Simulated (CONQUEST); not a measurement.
Crystal: MnRh.

```
Rh Mn
1.0
     3.04400    0.00000    0.00000
     0.00000    3.04400    0.00000
     0.00000    0.00000    3.04400
Rh Mn
1 1
Direct
  0.50000 0.50000 0.50000
  0.00000 0.00000 0.00000
```

Base run:

```yaml
Program: CONQUEST 1.3
Functional: PBE
Potentials_or_basis: PseudoDojo NC PBE, DZP, grid cutoff 150 Ha
k_mesh: 9 × 9 × 9
Occupations: fermi-dirac, width 0.05 eV
Spin: collinear spin, ferromagnetic start
Starting_moments: "[0.6, 4.0] μB"
```

Its results: band gap on the k mesh none (metal or under the smearing width); pressure 0.2 GPa; net moment 4.09 μB per cell; site moments Rh +0.26; Mn +3.83 μB.

Task: The run is repeated on the same cell with these changes: functional from PBE to PBEsol; potentials or basis from PseudoDojo NC PBE, DZP, grid cutoff 150 Ha to PseudoDojo NC PBEsol, DZP, grid cutoff 150 Ha. What comes out?

Result: Band gap on the k mesh none (metal or under the smearing width); pressure -7.7 GPa; net moment 4.09 μB per cell; site moments Rh +0.29; Mn +3.80 μB.

Caveats: moments can come out somewhat high in this basis; the basis of atomic orbitals isn't converged, which shifts pressures, moduli and gaps.

Wall-clock times: PBEsol single point, 3.3 min on one thread of Intel Xeon 6975P-C (Granite Rapids); PBE single point, 5.1 min on one thread of Intel Xeon at 2.8 GHz (Skylake/Cascade Lake). Launch command: `OMP_NUM_THREADS=1 Conquest`. The times give a sense of scale, and aren't a controlled comparison. The hosts were shared with other jobs.
